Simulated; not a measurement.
MnRh: the effect of functional

MnRh:

```
CELL_PARAMETERS angstrom
2.98186 0.00000 0.00000
0.00000 2.98186 0.00000
0.00000 0.00000 2.98186
ATOMIC_POSITIONS crystal
Rh 0.50000 0.50000 0.50000
Mn 0.00000 0.00000 0.00000
```

The cell isn't the ideal one: volume scaled by 0.94.

Alike in all runs:

```yaml
Program: an electronic-structure code
Task: single point
Potentials_or_basis: built-in PAW
k_mesh: 9 × 9 × 9
Occupations: fermi-dirac, width 0.05 eV
Spin: collinear spin, ferromagnetic start
Starting_moments: "[0.6, 4.0] μB"
```

| functional | cutoff | pressure (GPa) | moment (μB) |
| --- | --- | --- | --- |
| LDA | 420 eV (not typed: the program's choice for these potentials) | -6.2 | 3.97 |
| PBEsol | 420 eV (not typed: the program's choice for these potentials) | 1.3 | 4.03 |
| r2SCAN | 500 eV (not typed: the program's choice for these potentials) | ? | ? |

Question: What does the run with functional r2SCAN give?

Answer: Pressure 8.5 GPa; moment 4.10 μB.

Caveats: the PAW data sets come from PBE, with cores solved anew for the run's functional, which leaves a small shift of forces and pressure; the magnetic or orbital state may not be the lowest (some runs).

Runs at the PBE level aren't shown here.

Wall-clock times with 2 atoms in the input: LDA single point, 4.4 s; PBEsol single point, 5 s; r2SCAN single point, 9.9 s. They ran on one thread of Intel Xeon at 2.3 GHz. Each time covers all that its run computed. The hosts were shared with other jobs. The program was a development build.
